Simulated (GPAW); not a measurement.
Input of a GPAW 26.7.0 run:

File run.py:

```python
from ase.filters import FrechetCellFilter
from ase.io import read, write
from ase.optimize import BFGS
from gpaw import GPAW, PW, setup_paths

setup_paths.insert(0, '.')

atoms = read('CoO.xyz')
atoms.set_initial_magnetic_moments([2.0, 0.0])

calc = GPAW(mode=PW(800),
            xc='PBEsol',
            kpts={'size': (9, 9, 9), 'gamma': True},
            occupations={'name': 'fermi-dirac', 'width': 0.05},
            nbands=17,
            convergence={'density': 1e-05, 'forces': 0.0001},
            maxiter=150,
            txt='gpaw.txt')
atoms.calc = calc
opt = BFGS(FrechetCellFilter(atoms), trajectory='relax.traj', logfile='-')
done = opt.run(fmax=0.02, steps=60)
calc.write('gs.gpw')
write('result.traj', atoms)
print('Converged:', done)
print('Cell:', atoms.cell.cellpar().round(4))
print('Volume:', round(atoms.get_volume(), 4))
print(atoms.get_scaled_positions().round(5))
```

File CoO.xyz:

```xyz
2
Lattice="-1.5080004400 1.5080004400 2.1072503600 1.5080004400 -1.5080004400 2.1072503600 1.5080004400 1.5080004400 -2.1072503600" Properties=species:S:1:pos:R:3 pbc="T T T"
Co     0.0000000000      0.0000000000      0.0000000000
O      0.0000000000      0.0000000000      2.1072503600
```

Potentials or basis: PAW data sets generated in the run's folder for this functional, pw.

The run is started by

```bash
$ gpaw-setup -f PBEsol Co O
$ OMP_NUM_THREADS=1 python run.py
```

**Question.** What does it give for the space group after relaxing (to 0.05 Å)?

**Answer.** Fm-3m (No. 225).

**Question.** What does it give for the relaxed volume?

**Answer.** 9.12 Å³/atom.

Stress tensor (GPa, compression positive):
```
-0.30  0.00  0.00
 0.00 -0.30  0.00
 0.00  0.00 -0.13
```

Caveat: each step starts from the last one's moments, so a moment once lost doesn't come back; the real-space grid changes only in steps as the cell moves; a cell with one magnetic atom can't hold antiferromagnetic order, which such compounds often take.

Time and hardware: the PBEsol cell relaxation behind this (2 atoms in its input) took 4 min of wall time on one thread of Arm Neoverse V1. The host was shared with other jobs, which can slow a run.
